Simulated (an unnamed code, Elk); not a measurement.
**Where the states of Li lie**

```
CELL_PARAMETERS angstrom
-1.75000 1.75000 1.75000
1.75000 -1.75000 1.75000
1.75000 1.75000 -1.75000
ATOMIC_POSITIONS crystal
Li 0.00000 0.00000 0.00000
```

Conventional cell: a = 3.500 Å, b = 3.500 Å, c = 3.500 Å, α = 90.00°, β = 90.00°, γ = 90.00°. Li (atom 1) is surrounded by 8 Li at 3.03 Å.

The cell is a measured one (Crystallography Open Database entry 9011628); the temperature and pressure of the measurement aren't taken into account, and nothing was relaxed.

Method: DFT, PBE, all-electron APW+lo, Dirac cores, scalar-relativistic bands (Elk 11.2.3 with local patches).

Sampling and basis: a Γ-centred 12×12×12 k mesh, Fermi–Dirac smearing of 0.0272 eV, R·Kmax = 8 on the mean sphere radius, lmax = 10, no spin polarisation; the unnamed code's LAPW agrees with Elk's plain run of this crystal in finding no gap (where the two part, Elk's levels and gaps are left out).

States per eV and cell, averaged over 0.4 eV, from -3.6 to 3.9 eV, with energies (bin centres) from the Fermi level; empty bins are left out. The partial columns, the largest 3 alone, are parts inside the muffin-tin spheres by angular momentum, or the part between the spheres (interstitial), summed over atoms of an element.

| E (eV) | total | interstitial | Li p | Li s |
| --- | --- | --- | --- | --- |
| -3.5 | 0.03 | 0.03 | 0.00 | 0.00 |
| -3.1 | 0.12 | 0.10 | 0.00 | 0.01 |
| -2.7 | 0.18 | 0.16 | 0.00 | 0.02 |
| -2.3 | 0.23 | 0.20 | 0.01 | 0.02 |
| -2.0 | 0.27 | 0.24 | 0.01 | 0.02 |
| -1.6 | 0.30 | 0.27 | 0.02 | 0.02 |
| -1.2 | 0.34 | 0.30 | 0.02 | 0.02 |
| -0.8 | 0.38 | 0.33 | 0.03 | 0.02 |
| -0.4 | 0.43 | 0.37 | 0.04 | 0.02 |
| 0.0 | 0.52 | 0.45 | 0.05 | 0.02 |
| 0.4 | 0.58 | 0.50 | 0.06 | 0.01 |
| 0.7 | 0.52 | 0.45 | 0.06 | 0.01 |
| 1.1 | 0.43 | 0.37 | 0.05 | 0.01 |
| 1.5 | 0.34 | 0.29 | 0.04 | 0.00 |
| 1.9 | 0.22 | 0.19 | 0.03 | 0.00 |
| 2.3 | 0.11 | 0.10 | 0.02 | 0.00 |
| 2.7 | 0.10 | 0.08 | 0.01 | 0.00 |
| 3.1 | 0.32 | 0.28 | 0.03 | 0.01 |
| 3.4 | 0.70 | 0.60 | 0.06 | 0.03 |
| 3.8 | 0.65 | 0.55 | 0.06 | 0.03 |

Q: Which of the resolved shells contributes most within 0.3 eV of the Fermi level?

A: Li p, with 10 % of all states there; Li s follows with 3 %.

Wall-clock: unnamed code, 4.6 s, on one thread (processor not recorded). The unnamed code was a development build.
